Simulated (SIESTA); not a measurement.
**InP under changes of volume**

One of the cells (25.728 Å³/atom); the others are scaled copies at fixed shape and fractional positions:

```
CELL_PARAMETERS angstrom
4.16811 0.00000 0.00000
-2.08406 3.60969 0.00000
0.00000 0.00000 6.83999
ATOMIC_POSITIONS crystal
In 0.33333 0.66667 0.00020
In 0.66667 0.33333 0.50020
P 0.33333 0.66667 0.37480
P 0.66667 0.33333 0.87480
```

Measurements of this composition are mostly on another form, of space group No. 216.

- Program: SIESTA 5.4.2
- Functional: PBE
- Potentials or basis: PseudoDojo 0.4 standard (PBE files)
- Basis: SZ (energy shift 0.002 Ry; radii capped at 9.5 bohr)
- Grid cutoff: 500 Ry
- Energy shift: 0.002 Ry
- k mesh: 7 × 7 × 4
- Occupations: fermi-dirac, width 0.05 eV
- Spin: no spin polarisation

```tsv
volume (Å³/atom)	energy over the lowest point (meV/atom)	pressure (GPa)	gap on the mesh (eV)	largest force (eV/Å)
24.184	118.60	11.5	1.36	0.046
24.699	?	?	?	?
25.213	58.22	7.6	1.04	0.031
25.728	36.63	5.9	0.89	0.025
26.242	20.07	4.4	0.74	0.019
26.757	7.99	3.1	0.60	0.014
27.272	0.00	1.9	0.47	0.009
```

**Question.** What does the run at 24.699 Å³/atom give?

**Answer.** Energy over the lowest point 85.23 meV/atom; pressure 9.4 GPa; gap on the mesh 1.20 eV; largest force 0.038 eV/Å.

Worked out: A Birch-Murnaghan fit of order 3 (a polynomial in V^(-2/3)) to the other rows has no minimum within the range. It gives 85.31 meV/atom at 24.699 Å³/atom, against the run's 85.23, and -dE/dV = 9.4 GPa, against 9.4. A straight line through the other rows of the gap, of slope -7.43 eV per unit of ln V (its deformation potential), gives 1.20 eV, against the run's 1.20.

Energies are extrapolated to zero smearing.

Caveats: the basis has no polarisation orbitals; spin-orbit coupling is left out, which moves the levels of the heavy elements; the basis of atomic orbitals isn't converged, which shifts pressures, moduli and gaps.

Run times: 7 timed runs behind this (PBE single point; inputs of 4 atoms) took 35 to 41 s of wall time each (median 40 s), on one thread of Intel Xeon at 2.5 GHz (Skylake/Cascade Lake). Launch command of the longest: `siesta InP.fdf > InP.out 2>&1`. The hosts were shared with other jobs.
